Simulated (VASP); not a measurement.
Here is a VASP 6.6.1 calculation.

File INCAR:

```
PREC = Accurate
ENCUT = 520
EDIFF = 1E-7
ISMEAR = 0
SIGMA = 0.05
LREAL = F
LASPH = T
NELM = 80
ALGO = Normal
ISIF = 2
LWAVE = F
LCHARG = T
GGA = PS
LELF = T
LVHAR = T
NBANDS = 18
```

The input KPOINTS:

```
Automatic mesh
0
Gamma
  6 6 4
```

The input POSCAR:

```
LiBr
1.0
    4.0777729137      0.0000000000      0.0000000000
   -2.0388864569      3.5314549342      0.0000000000
    0.0000000000      0.0000000000      6.5928921176
Li Br
2 2
Direct
    0.6666666667      0.3333333333      0.8768752400
    0.3333333333      0.6666666667      0.3768752400
    0.6666666667      0.3333333333      0.4981227600
    0.3333333333      0.6666666667      0.9981227600
```

Potentials or basis: VASP PAW PBE potentials, release 64 (Li_sv, Br).

Run with:

```sh
$ cat potpaw_PBE.64/Li_sv/POTCAR potpaw_PBE.64/Br/POTCAR > POTCAR
$ mpirun -np 1 vasp_std > vasp.out
```

**Question.** What does it give for the band gap on the k mesh?

**Answer.** 4.93 eV, direct.

**Question.** Estimate the largest force.

**Answer.** 0.003 eV/Å.

Forces on the atoms (eV/Å):
```
Li   0.000  0.000 -0.003
Li   0.000  0.000 -0.003
Br   0.000  0.000  0.003
Br   0.000  0.000  0.003
```

Caveat: the PAW data sets were made with another functional, which shifts forces and pressure a little. A k mesh can miss the band edges.

Time and hardware: the PBEsol single point behind this (4 atoms in its input) took 30 s of wall time on one MPI rank of Intel Xeon Platinum 8488C (Sapphire Rapids). The host was shared, so the time is rough.
